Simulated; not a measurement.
**How much do the gradients of SnO depend on the method?**

Cell: a structure deposited in the COD, ions relaxed with PBE at fixed cell.

```
Sn O
1.0
     2.50000   -2.86000    0.00000
     2.50000    2.86000    0.00000
     0.00000    0.00000   11.12000
Sn O
4 4
Direct
  0.00006 0.99994 0.98582
  0.99994 0.00006 0.48582
  0.49968 0.50032 0.27117
  0.50032 0.49968 0.77117
  0.99981 0.50000 0.37851
  0.00019 0.50000 0.87851
  0.50000 0.00019 0.37851
  0.50000 0.99981 0.87851
```

Atoms are numbered from 1 in the order listed; like atoms form one site, named after its first atom.

First run. Method: Kohn–Sham DFT, PBE, plane waves and PAW, scalar-relativistic, 420 eV cutoff, Γ-centred 12×12×5 k-points, Fermi–Dirac smearing 0.05 eV.

```json
{"site": "Sn", "atom": "1", "V_zz (10²¹ V/m²)": "-18.44", "η": "0.31"}
{"site": "O", "atom": "5", "V_zz (10²¹ V/m²)": "-5.04", "η": "0.42"}
```

Second run. The same atoms and settings, except that the functional is PBEsol, the mesh is 8×8×3 and the Fermi–Dirac smearing is 0.02 eV.

Task: What does the second run give?

Result: 

```
site  atom    V_zz     η  change of V_zz
  Sn     1  -17.90  0.32           +0.54
   O     5   -4.99  0.42           +0.05
```

The largest change of V_zz is on Sn, from -18.44 to -17.90. In per cent, |V_zz| changes by -3 on Sn, -1 on O (all sites that start above 0.5).

Without spin–orbit coupling (the program notes it for Sn) the gradients can shift by some per cent, and by up to a factor of two, as the program warns. The database positions were far from equilibrium, so the relaxed structure may not be the compound's real one.
For the first run: At this cell the PBE pressure is 2.1 GPa (principal stresses up to 13 GPa in size), so it isn't the equilibrium cell of PBE. The entry's cell may itself be off.
For the second run: At this cell the PBEsol pressure is -1.4 GPa (principal stresses up to 10 GPa in size), so it isn't the equilibrium cell of PBEsol. The largest force is 0.3 eV/Å, so the atoms aren't at the calculated equilibrium and relaxing them would move these values.

Of two timed runs behind this (inputs of 8 atoms), the shorter took 19 s of wall time and the longer 4.4 min, on one thread of Intel Xeon 6975P-C (Granite Rapids). Launch command: `dft run input.yaml --threads 1 --pin off --max-ram 3072MiB --backend cpu --events-out ev --progress --plain --runs-dir out`. The hosts were shared, and the program was a development build.
